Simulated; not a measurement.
# NbN (P-6m2): one cell, many starting occupations (series 2)

Task: map the metastable states of NbN (P-6m2) by varying the start. Cell and atoms stay fixed.

Computed with an electronic-structure code (DFT PBEsol+U (U_eff = 3 eV on Nb d), plane waves, PAW, unless a step's input says otherwise).

### 1 Starting point

The structure is hexagonal, space group P-6m2 (No. 187). The conventional cell has a = 2.940 Å, b = 2.940 Å, c = 2.790 Å, α = 90.00°, β = 90.00°, γ = 120.00°. Nb (site symmetry -6m2) has 6 N at 2.20 Å as nearest neighbours. Around N (site symmetry -6m2) lie 6 Nb at 2.20 Å.

As a file:

```
CELL_PARAMETERS angstrom
2.94000 0.00000 0.00000
-1.47000 2.54611 0.00000
0.00000 0.00000 2.79000
ATOMIC_POSITIONS crystal
Nb 0.00000 0.00000 0.50000
N 0.66667 0.33333 0.00000
```

Magnetic order typed: ferromagnetic.

The runs: random orbitals: single harmonics, second filling; random orbitals: fully mixed, first filling; random orbitals: single harmonics, first filling; random orbitals: fully mixed, one electron more; random orbitals: drawn by pairs, first filling.

An earlier series on this cell reached its lowest free state from «from atoms, symmetry kept, no search», perhaps among other starts.

### 2 Random orbitals: single harmonics, second filling

Input file input.yaml:

```yaml
crystal:
  lattice:
    - [2.93999649, 0.0, 0.0]
    - [-1.46999825, 2.54611165, 0.0]
    - [0.0, 0.0, 2.7899986]
  atoms:
    - { symbol: Nb, position: [0.0, 0.0, 0.5], spin: 0.3, spin_axis: [0.57735, 0.57735, 0.57735] }
    - { symbol: "N", position: [0.6666666667, 0.3333333333, 0.0] }
basis:
  ecutwfc: 420
  ecutrho_ratio: 4
kpoints:
  mp_grid: { grid: [7, 7, 7] }
hamiltonian:
  xc: pbesol
  hubbard:
    sites:
      - { site: 0, l: d, u_eff: 3.0, starting_ns: [{ occupation_matrix: s0 }] }
    occupation_matrices:
      s0:
        spinor_matrix:
          - [[0.02, 0.0], [0.0, 0.0], [0.0, 0.0], [0.0, 0.0], [0.0, 0.0], [0.0, 0.0], [0.0, 0.0], [0.0, 0.0], [0.0, 0.0], [0.0, 0.0]]
          - [[0.0, 0.0], [0.02, 0.0], [0.0, 0.0], [0.0, 0.0], [0.0, 0.0], [0.0, 0.0], [0.0, 0.0], [0.0, 0.0], [0.0, 0.0], [0.0, 0.0]]
          - [[0.0, 0.0], [0.0, 0.0], [0.22076, 0.0], [0.0, 0.0], [0.0, 0.0], [0.0, 0.0], [0.0, 0.0], [-0.27424, 0.27424], [0.0, 0.0], [0.0, 0.0]]
          - [[0.0, 0.0], [0.0, 0.0], [0.0, 0.0], [0.02, 0.0], [0.0, 0.0], [0.0, 0.0], [0.0, 0.0], [0.0, 0.0], [0.0, 0.0], [0.0, 0.0]]
          - [[0.0, 0.0], [0.0, 0.0], [0.0, 0.0], [0.0, 0.0], [0.76924, 0.0], [0.0, 0.0], [0.0, 0.0], [0.0, 0.0], [0.0, 0.0], [0.27424, -0.27424]]
          - [[0.0, 0.0], [0.0, 0.0], [0.0, 0.0], [0.0, 0.0], [0.0, 0.0], [0.02, 0.0], [0.0, 0.0], [0.0, 0.0], [0.0, 0.0], [0.0, 0.0]]
          - [[0.0, 0.0], [0.0, 0.0], [0.0, 0.0], [0.0, 0.0], [0.0, 0.0], [0.0, 0.0], [0.02, 0.0], [0.0, 0.0], [0.0, 0.0], [0.0, 0.0]]
          - [[0.0, 0.0], [0.0, 0.0], [-0.27424, -0.27424], [0.0, 0.0], [0.0, 0.0], [0.0, 0.0], [0.0, 0.0], [0.76924, 0.0], [0.0, 0.0], [0.0, 0.0]]
          - [[0.0, 0.0], [0.0, 0.0], [0.0, 0.0], [0.0, 0.0], [0.0, 0.0], [0.0, 0.0], [0.0, 0.0], [0.0, 0.0], [0.02, 0.0], [0.0, 0.0]]
          - [[0.0, 0.0], [0.0, 0.0], [0.0, 0.0], [0.0, 0.0], [0.27424, 0.27424], [0.0, 0.0], [0.0, 0.0], [0.0, 0.0], [0.0, 0.0], [0.22076, 0.0]]
    ns_hold: until_converged
scf:
  occupations: { method: gaussian, width: 0.05 }
  lower_state_search: "off"
  max_iter: 150
output:
  forces: true
  stress: true
  eigenvalues: true
  populations: true
  hubbard: { sites: [{ site: 0, l: d }] }
magnetization:
  noncollinear: true
  spin_orbit: true
```

The typed matrices are held until the SCF converges, then released. This run includes spin–orbit coupling.

Run with:

```sh
> dft run input.yaml --threads 2 --pin off --max-ram 3072MiB --backend cpu --events-out ev --progress --plain --runs-dir out
```

The program printed, shortened:

```text
Warning: output.stress: scf.convergence.dr2_threshold = 1e-7 eV (the SCF's general default) is looser than the 2e-10 eV advised for a printed stress (1e-10 eV for each atom of the cell: 2). What an SCF threshold leaves in a stress goes as its square root, and in the free energy as the [...]
Warning: RAYON_NUM_THREADS=2 ignored (pool sized by the plan → 2); use --threads N
Nb: projections on atomic orbitals take those of the free atom [Ar 3d10] 4s2 4p6 4d4 5s1, of charge +0.00 (hamiltonian.pseudopotentials.projection_atoms); the dataset's partial waves leave at most 2.8e-8 of an orbital's norm unspanned inside its sphere
N: projections on atomic orbitals take those of the free atom [He] 2s2 2p3, of charge +0.00 (hamiltonian.pseudopotentials.projection_atoms); the dataset's partial waves leave at most 3.0e-12 of an orbital's norm unspanned inside its sphere
[...]
Pseudopotentials: kind: paw_fr
Pseudopotential: Nb, paw_fr, valence charge 13, recommended cutoff 420 eV (normal), Nb.paw#standard-fr
Pseudopotential: N, paw_fr, valence charge 5, recommended cutoff 420 eV (normal), N.paw#standard-fr
Functional definition: PBEsol
[...]
Crystal: 2 atoms, lattice volume = 20.885 Å³
Basis set: ecut = 420 eV, 405 PW (Γ), exchange–correlation on 40×40×40 points (8 copies of the dense FFT grid, shifted against one another)
Bands: 26, of which v1, the nominal top of the filled ones, is band 18 counted from 1 (17 counted from 0)
Symmetry: 1 space group operations
Magnetic group: BNS 1.1 (UNI 1), of the structure as read, at distance tolerance 2.8e-5 Å
k-points: 343
Projection manifold: j_resolved (fully-relativistic pseudo-atomic orbitals)
[...]
Starting moments: Σ|m| = 0.3 μB on 1 of 2 sites
[...]
WARN: the starting moments were not kept: the SCF closed with an absolute magnetisation of 1.8e-6 μB, where they sum to 0.3 μB in size (1 site). That is at most 0.1 of that sum. Measured as dr2_m measures the in/out step, that magnetisation stands 9.9e-13 eV from none, at or under the [...]
WARN: hamiltonian.hubbard: on 1 of 1 specified blocks the occupation matrix of this SCF's result fails the test of the specified filling. At site 0 (sites count from 0 in the list of atoms of the cell that this SCF solves) the least filled combination of the orbitals specified full has [...]
Magnetization: |M| = 0.0000 μB,  M = (+0.0000, +0.0000, +0.0000) μB
Absolute magnetization: 0.0000 μB (∫|m|, with the PAW one-centre terms)
  site 0: m = (+0.0000, +0.0000, +0.0000) μB, |m| = 0.0000 μB  (R = 0.91 Å)
  site 1: m = (-0.0000, -0.0000, -0.0000) μB, |m| = 0.0000 μB  (R = 0.91 Å)
Free energy (F): -4874.059331 eV
[...]
E sigma→0 (E₀):  -4874.059331 eV
Fermi energy:    20.014164 eV
[...]
--- Hubbard shell moments (per corrected site; Tr N, ν in electrons; μ in μ_B) ---
  shell 0: Tr N=3.9220  μ_S=(+0.0000, +0.0000, +0.0000)  μ_L=(+0.0000, -0.0000, -0.0000)  μ=(+0.0000, +0.0000, +0.0000)  ν=0.0168 along (-0.000, -0.000, +1.000)
--- Specified on-site occupations, and those of the state reported ---
  electrons in the specified blocks: 2.1000 specified, 3.9220 found
  site 0 (l=d): largest change of an orbital's occupation 0.6838; electrons 2.1000 specified, 3.9220 found; spectral distance 1.1634
--- Forces (eV/Å), atoms counted from 1 ---
  atom   1  Nb    -0.00000032    -0.00000111     0.00000005
  atom   2  N     -0.00000013    -0.00000075     0.00000005
[...]
--- Stress (GPa, compression-positive) ---
        5.056743       0.000001       0.000000
        0.000001       5.056744      -0.000000
        0.000000      -0.000000      21.597225
  P = ⅓ Tr σ = 10.5702 GPa (105.702 kbar)
--- Band table (eV; the first three rows and the last of 343) ---
[... band rows left out ...]
[...]
Occupation matrices written to <dir>
--- Löwdin populations: 2 sites ---
  site symbol       q [e]
     0     Nb     12.3215
     1      N      5.6009
  spilling = 0.004309 (of n_electrons = 18.000000)
--- Occupation matrices: 1 shell (run DFT+U table (all-electron-ortho-atomic); ε = 1.68e-4) ---
  Nb0 d_4D: site group D3h (-6m2)
  Nb0 d_4D spinor Tr n = 3.9220  λ = 0.285 0.285 0.287 0.287 0.421 0.421 0.441 0.441 0.526 0.526  [2× yz 0.50 E3/2(1.00) | 2× xz 0.50 E1/2(1.00) | 2× xy 0.50 E5/2(1.00) | 2× x2-y2 0.50 E3/2(1.00) | 2× z2 1.00 E1/2(1.00)]
  specified occupation → Nb0 d_4D spinor: matrix, ‖Δ‖_F = 1.4110, Tr Δ = -1.8220, displaced = 2.1337, d_λ = 1.1634; orbital distance = 1.9998
  Tr n, λ and their labels are of the run-group-symmetrised matrices; stabiliser: 24 of 24 elements of G0×{1,Θ} (closed), max defect 1.6e-6 at τ = 3.6e-5
```

Wall time 70 s (2 threads of Intel Xeon Platinum 8488C (Sapphire Rapids), shared host); peak memory 0.95 GiB.

Result: no gap, pressure 10.6 GPa, no moment over 0.05 μB in any sphere, largest force component 0.00 eV/Å, 1 symmetry operation imposed. The program reports that the typed filling wasn't kept.

The shells' filling, with natural orbitals sorted by occupation:

```csv
shell,channel,electrons,over 0.8,0.2 to 0.8,under 0.2
Nb 4d (atom 1),both spins,3.92,0,10,0
```

### 3 Random orbitals: fully mixed, first filling

Input file input.yaml:

```yaml
crystal:
  lattice:
    - [2.93999649, 0.0, 0.0]
    - [-1.46999825, 2.54611165, 0.0]
    - [0.0, 0.0, 2.7899986]
  atoms:
    - { symbol: Nb, position: [0.0, 0.0, 0.5], spin: 2.0, spin_axis: [0.57735, 0.57735, 0.57735] }
    - { symbol: "N", position: [0.6666666667, 0.3333333333, 0.0] }
basis:
  ecutwfc: 420
  ecutrho_ratio: 4
kpoints:
  mp_grid: { grid: [7, 7, 7] }
hamiltonian:
  xc: pbesol
  hubbard:
    sites:
      - { site: 0, l: d, u_eff: 3.0, starting_ns: [{ occupation_matrix: s0 }] }
    occupation_matrices:
      s0:
        spinor_matrix:
          - [[0.53602, 0.0], [0.08603, -0.11902], [-0.05715, 0.23729], [0.18663, -0.00024], [0.06614, -0.00148], [0.18888, -0.18888], [-0.01208, -0.07505], [0.06594, 0.10777], [0.06822, -0.0684], [0.02367, -0.02475]]
          - [[0.08603, 0.11902], [0.16278, 0.0], [0.10856, -0.02695], [0.12895, 0.18012], [-0.05462, 0.02145], [0.07505, 0.01208], [0.05226, -0.05226], [0.02987, -0.0496], [0.11313, 0.01873], [-0.01214, 0.02785]]
          - [[-0.05715, -0.23729], [0.10856, 0.02695], [0.45934, 0.0], [0.07416, 0.20047], [-0.12434, -0.05407], [-0.10777, -0.06594], [0.0496, -0.02987], [0.16081, -0.16081], [0.10052, 0.04623], [-0.0653, 0.02572]]
          - [[0.18663, 0.00024], [0.12895, -0.18012], [0.07416, -0.20047], [0.36832, 0.0], [-0.03123, 0.09533], [0.0684, -0.06822], [-0.01873, -0.11313], [-0.04623, -0.10052], [0.1275, -0.1275], [0.02346, 0.04632]]
          - [[0.06614, 0.00148], [-0.05462, -0.02145], [-0.12434, 0.05407], [-0.03123, -0.09533], [0.07201, 0.0], [0.02475, -0.02367], [-0.02785, 0.01214], [-0.02572, 0.0653], [-0.04632, -0.02346], [0.01904, -0.01904]]
          - [[0.18888, 0.18888], [0.07505, -0.01208], [-0.10777, 0.06594], [0.0684, 0.06822], [0.02475, 0.02367], [0.15827, 0.0], [0.02305, -0.03189], [-0.01531, 0.06358], [0.05001, -6.0e-05], [0.01772, -0.0004]]
          - [[-0.01208, 0.07505], [0.05226, 0.05226], [0.0496, 0.02987], [-0.01873, 0.11313], [-0.02785, -0.01214], [0.02305, 0.03189], [0.05826, 0.0], [0.02909, -0.00722], [0.03455, 0.04826], [-0.01464, 0.00575]]
          - [[0.06594, -0.10777], [0.02987, 0.0496], [0.16081, 0.16081], [-0.04623, 0.10052], [-0.02572, -0.0653], [-0.01531, -0.06358], [0.02909, 0.00722], [0.13772, 0.0], [0.01987, 0.05372], [-0.03332, -0.01449]]
          - [[0.06822, 0.0684], [0.11313, -0.01873], [0.10052, -0.04623], [0.1275, 0.1275], [-0.04632, 0.02346], [0.05001, 6.0e-05], [0.03455, -0.04826], [0.01987, -0.05372], [0.11333, 0.0], [-0.00837, 0.02554]]
          - [[0.02367, 0.02475], [-0.01214, -0.02785], [-0.0653, -0.02572], [0.02346, -0.04632], [0.01904, 0.01904], [0.01772, 0.0004], [-0.01464, -0.00575], [-0.03332, 0.01449], [-0.00837, -0.02554], [0.03394, 0.0]]
    ns_hold: { iters: 12 }
scf:
  occupations: { method: gaussian, width: 0.05 }
  lower_state_search: "off"
  max_iter: 150
output:
  forces: true
  stress: true
  eigenvalues: true
  populations: true
  hubbard: { sites: [{ site: 0, l: d }] }
magnetization:
  noncollinear: true
  spin_orbit: true
```

The typed matrices are held for 12 cycles. This run includes spin–orbit coupling.

Run with:

```sh
> dft run input.yaml --threads 2 --pin off --max-ram 3072MiB --backend cpu --events-out ev --progress --plain --runs-dir out
```

The program printed, shortened:

```text
Warning: output.stress: scf.convergence.dr2_threshold = 1e-7 eV (the SCF's general default) is looser than the 2e-10 eV advised for a printed stress (1e-10 eV for each atom of the cell: 2). What an SCF threshold leaves in a stress goes as its square root, and in the free energy as the [...]
Warning: RAYON_NUM_THREADS=2 ignored (pool sized by the plan → 2); use --threads N
Nb: projections on atomic orbitals take those of the free atom [Ar 3d10] 4s2 4p6 4d4 5s1, of charge +0.00 (hamiltonian.pseudopotentials.projection_atoms); the dataset's partial waves leave at most 2.8e-8 of an orbital's norm unspanned inside its sphere
N: projections on atomic orbitals take those of the free atom [He] 2s2 2p3, of charge +0.00 (hamiltonian.pseudopotentials.projection_atoms); the dataset's partial waves leave at most 3.0e-12 of an orbital's norm unspanned inside its sphere
[...]
[... 4 set-up lines as earlier in the session ...]
[...]
Crystal: 2 atoms, lattice volume = 20.885 Å³
[...]
WARN: the starting moments were not kept: the SCF closed with an absolute magnetisation of 5.0e-6 μB, where they sum to 2 μB in size (1 site). That is at most 0.1 of that sum. Measured as dr2_m measures the in/out step, that magnetisation stands 6.3e-12 eV from none, at or under the [...]
WARN: hamiltonian.hubbard: on 1 of 1 specified blocks the occupation matrix of this SCF's result fails the test of the specified filling. At site 0 (sites count from 0 in the list of atoms of the cell that this SCF solves) the least filled combination of the orbitals specified full has [...]
--- Specified on-site occupations, and those of the state reported ---
  electrons in the specified blocks: 2.1000 specified, 3.9220 found
  site 0 (l=d): largest change of an orbital's occupation 0.6318; electrons 2.1000 specified, 3.9220 found; spectral distance 1.1635
--- Forces (eV/Å), atoms counted from 1 ---
  atom   1  Nb    -0.00000039    -0.00000301     0.00000199
  atom   2  N     -0.00000005     0.00000035     0.00000057
[...]
--- Stress (GPa, compression-positive) ---
        5.056649      -0.000006       0.000001
       -0.000006       5.056693      -0.000003
        0.000001      -0.000003      21.597129
  P = ⅓ Tr σ = 10.5702 GPa (105.702 kbar)
--- Band table (eV; the first three rows and the last of 343) ---
[... band rows left out ...]
[...]
Occupation matrices written to <dir>
--- Löwdin populations: 2 sites ---
  site symbol       q [e]
     0     Nb     12.3215
     1      N      5.6009
  spilling = 0.004309 (of n_electrons = 18.000000)
--- Occupation matrices: 1 shell (run DFT+U table (all-electron-ortho-atomic); ε = 5.26e-4) ---
  Nb0 d_4D: site group D3h (-6m2)
  Nb0 d_4D spinor Tr n = 3.9220  λ = 0.285 0.285 0.287 0.287 0.421 0.421 0.441 0.441 0.526 0.526  [2× yz 0.50 E3/2(1.00) | 2× xz 0.50 E1/2(1.00) | 2× xy 0.50 E5/2(1.00) | 2× x2-y2 0.50 E3/2(1.00) | 2× z2 1.00 E1/2(1.00)]
  specified occupation → Nb0 d_4D spinor: matrix, ‖Δ‖_F = 1.3415, Tr Δ = -1.8220, displaced = 2.0477, d_λ = 1.1635; orbital distance = 1.6129
  Tr n, λ and their labels are of the run-group-symmetrised matrices; stabiliser: 24 of 24 elements of G0×{1,Θ} (closed), max defect 4.2e-6 at τ = 1.1e-4
```

Wall time 67 s (2 threads of Intel Xeon Platinum 8488C (Sapphire Rapids), shared host); peak memory 0.95 GiB.

End state: no gap, pressure 10.6 GPa, no moment over 0.05 μB in any sphere, largest force component 0.00 eV/Å, 1 symmetry operation imposed. The program reports that the typed filling wasn't kept.

The shells' filling, with natural orbitals sorted by occupation:

```csv
shell,channel,electrons,over 0.8,0.2 to 0.8,under 0.2
Nb 4d (atom 1),both spins,3.92,0,10,0
```

### 4 Random orbitals: single harmonics, first filling

Input file input.yaml:

```yaml
crystal:
  lattice:
    - [2.93999649, 0.0, 0.0]
    - [-1.46999825, 2.54611165, 0.0]
    - [0.0, 0.0, 2.7899986]
  atoms:
    - { symbol: Nb, position: [0.0, 0.0, 0.5], spin: 2.0, spin_axis: [0.57735, 0.57735, 0.57735] }
    - { symbol: "N", position: [0.6666666667, 0.3333333333, 0.0] }
basis:
  ecutwfc: 420
  ecutrho_ratio: 4
kpoints:
  mp_grid: { grid: [7, 7, 7] }
hamiltonian:
  xc: pbesol
  hubbard:
    sites:
      - { site: 0, l: d, u_eff: 3.0, starting_ns: [{ occupation_matrix: s0 }] }
    occupation_matrices:
      s0:
        spinor_matrix:
          - [[0.02, 0.0], [0.0, 0.0], [0.0, 0.0], [0.0, 0.0], [0.0, 0.0], [0.0, 0.0], [0.0, 0.0], [0.0, 0.0], [0.0, 0.0], [0.0, 0.0]]
          - [[0.0, 0.0], [0.02, 0.0], [0.0, 0.0], [0.0, 0.0], [0.0, 0.0], [0.0, 0.0], [0.0, 0.0], [0.0, 0.0], [0.0, 0.0], [0.0, 0.0]]
          - [[0.0, 0.0], [0.0, 0.0], [0.76924, 0.0], [0.0, 0.0], [0.0, 0.0], [0.0, 0.0], [0.0, 0.0], [0.27424, -0.27424], [0.0, 0.0], [0.0, 0.0]]
          - [[0.0, 0.0], [0.0, 0.0], [0.0, 0.0], [0.76924, 0.0], [0.0, 0.0], [0.0, 0.0], [0.0, 0.0], [0.0, 0.0], [0.27424, -0.27424], [0.0, 0.0]]
          - [[0.0, 0.0], [0.0, 0.0], [0.0, 0.0], [0.0, 0.0], [0.02, 0.0], [0.0, 0.0], [0.0, 0.0], [0.0, 0.0], [0.0, 0.0], [0.0, 0.0]]
          - [[0.0, 0.0], [0.0, 0.0], [0.0, 0.0], [0.0, 0.0], [0.0, 0.0], [0.02, 0.0], [0.0, 0.0], [0.0, 0.0], [0.0, 0.0], [0.0, 0.0]]
          - [[0.0, 0.0], [0.0, 0.0], [0.0, 0.0], [0.0, 0.0], [0.0, 0.0], [0.0, 0.0], [0.02, 0.0], [0.0, 0.0], [0.0, 0.0], [0.0, 0.0]]
          - [[0.0, 0.0], [0.0, 0.0], [0.27424, 0.27424], [0.0, 0.0], [0.0, 0.0], [0.0, 0.0], [0.0, 0.0], [0.22076, 0.0], [0.0, 0.0], [0.0, 0.0]]
          - [[0.0, 0.0], [0.0, 0.0], [0.0, 0.0], [0.27424, 0.27424], [0.0, 0.0], [0.0, 0.0], [0.0, 0.0], [0.0, 0.0], [0.22076, 0.0], [0.0, 0.0]]
          - [[0.0, 0.0], [0.0, 0.0], [0.0, 0.0], [0.0, 0.0], [0.0, 0.0], [0.0, 0.0], [0.0, 0.0], [0.0, 0.0], [0.0, 0.0], [0.02, 0.0]]
    ns_hold: { iters: 5 }
scf:
  occupations: { method: gaussian, width: 0.05 }
  lower_state_search: "off"
  max_iter: 150
output:
  forces: true
  stress: true
  eigenvalues: true
  populations: true
  hubbard: { sites: [{ site: 0, l: d }] }
magnetization:
  noncollinear: true
  spin_orbit: true
```

The typed matrices are held for 5 cycles. This run includes spin–orbit coupling.

Run with:

```sh
> dft run input.yaml --threads 2 --pin off --max-ram 3072MiB --backend cpu --events-out ev --progress --plain --runs-dir out
```

The program printed, shortened:

```text
Warning: output.stress: scf.convergence.dr2_threshold = 1e-7 eV (the SCF's general default) is looser than the 2e-10 eV advised for a printed stress (1e-10 eV for each atom of the cell: 2). What an SCF threshold leaves in a stress goes as its square root, and in the free energy as the [...]
Warning: RAYON_NUM_THREADS=2 ignored (pool sized by the plan → 2); use --threads N
Nb: projections on atomic orbitals take those of the free atom [Ar 3d10] 4s2 4p6 4d4 5s1, of charge +0.00 (hamiltonian.pseudopotentials.projection_atoms); the dataset's partial waves leave at most 2.8e-8 of an orbital's norm unspanned inside its sphere
N: projections on atomic orbitals take those of the free atom [He] 2s2 2p3, of charge +0.00 (hamiltonian.pseudopotentials.projection_atoms); the dataset's partial waves leave at most 3.0e-12 of an orbital's norm unspanned inside its sphere
[...]
[... 4 set-up lines as earlier in the session ...]
[...]
Crystal: 2 atoms, lattice volume = 20.885 Å³
[...]
WARN: the starting moments were not kept: the SCF closed with an absolute magnetisation of 1.9e-6 μB, where they sum to 2 μB in size (1 site). That is at most 0.1 of that sum. Measured as dr2_m measures the in/out step, that magnetisation stands 1.0e-12 eV from none, at or under the [...]
WARN: hamiltonian.hubbard: on 1 of 1 specified blocks the occupation matrix of this SCF's result fails the test of the specified filling. At site 0 (sites count from 0 in the list of atoms of the cell that this SCF solves) the least filled combination of the orbitals specified full has [...]
--- Specified on-site occupations, and those of the state reported ---
  electrons in the specified blocks: 2.1000 specified, 3.9220 found
  site 0 (l=d): largest change of an orbital's occupation 0.6838; electrons 2.1000 specified, 3.9220 found; spectral distance 1.1634
--- Forces (eV/Å), atoms counted from 1 ---
  atom   1  Nb     0.00000001    -0.00000196    -0.00000006
  atom   2  N      0.00000009    -0.00000247     0.00000015
[...]
--- Stress (GPa, compression-positive) ---
        5.056695       0.000001       0.000000
        0.000001       5.056750       0.000000
       -0.000000      -0.000000      21.597224
  P = ⅓ Tr σ = 10.5702 GPa (105.702 kbar)
--- Band table (eV; the first three rows and the last of 343) ---
[... band rows left out ...]
[...]
Occupation matrices written to <dir>
--- Löwdin populations: 2 sites ---
  site symbol       q [e]
     0     Nb     12.3215
     1      N      5.6009
  spilling = 0.004309 (of n_electrons = 18.000000)
--- Occupation matrices: 1 shell (run DFT+U table (all-electron-ortho-atomic); ε = 3.06e-4) ---
  Nb0 d_4D: site group D3h (-6m2)
  Nb0 d_4D spinor Tr n = 3.9220  λ = 0.285 0.285 0.287 0.287 0.421 0.421 0.441 0.441 0.526 0.526  [2× yz 0.50 E3/2(1.00) | 2× xz 0.50 E1/2(1.00) | 2× xy 0.50 E5/2(1.00) | 2× x2-y2 0.50 E3/2(1.00) | 2× z2 1.00 E1/2(1.00)]
  specified occupation → Nb0 d_4D spinor: matrix, ‖Δ‖_F = 1.4110, Tr Δ = -1.8220, displaced = 2.1337, d_λ = 1.1634; orbital distance = 1.9998
  Tr n, λ and their labels are of the run-group-symmetrised matrices; stabiliser: 24 of 24 elements of G0×{1,Θ} (closed), max defect 2.2e-6 at τ = 6.5e-5
```

Run time: 44 s. Hardware: 2 threads of Intel Xeon Platinum 8488C (Sapphire Rapids), shared host; peak memory 0.96 GiB.

End state: no gap, pressure 10.6 GPa, no moment over 0.05 μB in any sphere, largest force component 0.00 eV/Å, 1 symmetry operation imposed. The program reports that the typed filling wasn't kept.

The shells' filling, with natural orbitals sorted by occupation:

```
         shell     channel  electrons  over 0.8  0.2 to 0.8  under 0.2
Nb 4d (atom 1)  both spins       3.92         0          10          0
```

(Part 1 of 2 ends here.)
